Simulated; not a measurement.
MnPd:

```
CELL_PARAMETERS angstrom
2.87700 0.00000 0.00000
0.00000 2.87700 0.00000
0.00000 0.00000 3.58500
ATOMIC_POSITIONS crystal
Pd 0.50000 0.50000 0.50000
Mn 0.00000 0.00000 0.00000
```

Base run:

```yaml
Program: an electronic-structure code
Functional: revPBE
Potentials_or_basis: built-in PAW
Cutoff: "420 eV (not typed: the program's choice for these potentials)"
k_mesh: 9 × 9 × 8
Occupations: fermi-dirac, width 0.05 eV
Spin: collinear spin, ferromagnetic start
Starting_moments: "[0.0, 4.0] μB"
```

Its results: band gap on the k mesh none (metal or under the smearing width); pressure 6.4 GPa; net moment 4.39 μB per cell; site moments Pd +0.35; Mn +3.93 μB.

**Question.** After a change of settings the same cell gave: band gap on the k mesh none (metal or under the smearing width); pressure -4.3 GPa; net moment 4.37 μB per cell; site moments Pd +0.35; Mn +3.89 μB. Which change was it?
A. functional from revPBE to r2SCAN; cutoff from 420 eV (not typed: the program's choice for these potentials) to 500 eV (not typed: the program's choice for these potentials)
B. functional from revPBE to BLYP
C. functional from revPBE to PBEsol; occupations from fermi-dirac, width 0.05 eV to gaussian, width 0.02 eV
D. functional from revPBE to HSEsol; k mesh from 9 × 9 × 8 to 5 × 5 × 4

**Answer.** C.

Caveats: the PAW data sets come from PBE, with cores solved anew for the run's functional, which leaves a small shift of forces and pressure.

Runs at the PBE level aren't shown here.

Wall-clock times with 2 atoms in the input: revPBE band structure, 3.5 s; BLYP band structure, 3.6 s; PBEsol single point, 3.8 s; r2SCAN band structure, 7.6 s; HSEsol band structure, 3.5 min. They ran on 2 threads of various AMD EPYC, Arm Neoverse and Intel Xeon processors. This isn't a like-for-like benchmark. The hosts were shared with other jobs. The program was a development build.
